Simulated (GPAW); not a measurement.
ZrS, 2 atoms in the cell. Symmetry: Fm-3m, No. 225, cubic system. Conventional cell: a = 5.250 Å, b = 5.250 Å, c = 5.250 Å, α = 90.00°, β = 90.00°, γ = 90.00°. Zr (site symmetry m-3m) is surrounded by 6 S at 2.62 Å. S (site symmetry m-3m) is surrounded by 6 Zr at 2.62 Å. 

* Program: GPAW 26.7.0
* Task: single point
* Functional: PBE
* Potentials or basis: GPAW PAW data sets (gpaw-data 1.2.1)
* Cutoff: 600 eV
* Basis: pw
* k mesh: 9 × 9 × 9
* Occupations: gaussian, width 0.025 eV
* Spin: no spin polarisation
* Maxiter: 150

Potentials or basis: GPAW PAW data sets (gpaw-data 1.2.1), pw.

Run with:

```bash
$ OMP_NUM_THREADS=1 python run.py
```

Hardware: 1 thread of Arm Neoverse V2 (shared host).

Estimate the wall time of this run.

Wall time 15 s on 1 thread of Arm Neoverse V2, with other jobs on the host, peak memory 0.15 GiB. Counts: scf iterations 9, plane waves 1243, bands 19, k points 35.
